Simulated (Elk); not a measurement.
The system is RbCl.

```
Rb Cl
1.0
     0.00000    3.27400    3.27400
     3.27400    0.00000    3.27400
     3.27400    3.27400    0.00000
Rb Cl
1 1
Direct
  0.00000 0.00000 0.00000
  0.50000 0.50000 0.50000
```

Base run:

- Program: Elk 11.2.3 (patched build)
- Functional: PBEsol
- Potentials or basis: APW+lo
- rgkmax: 8
- k mesh: 7 × 7 × 7
- Occupations: fermi-dirac, width 0.05 eV
- Spin: no spin polarisation

Its results: band gap on the k mesh 4.91 eV, direct.

**Question.** The run is repeated on the same cell with these changes: functional from PBEsol to TB-mBJ. What comes out?

**Answer.** Band gap on the k mesh 8.04 eV, direct.

Caveats: this is a model potential without an energy functional, so only levels have meaning (some runs).

Wall-clock times with 2 atoms in the input: PBEsol band structure, 8.5 s; TB-mBJ band structure, 28 s. They ran on 4 threads of Arm Neoverse V1. This isn't a like-for-like benchmark. The hosts were shared with other jobs, which can slow a run.
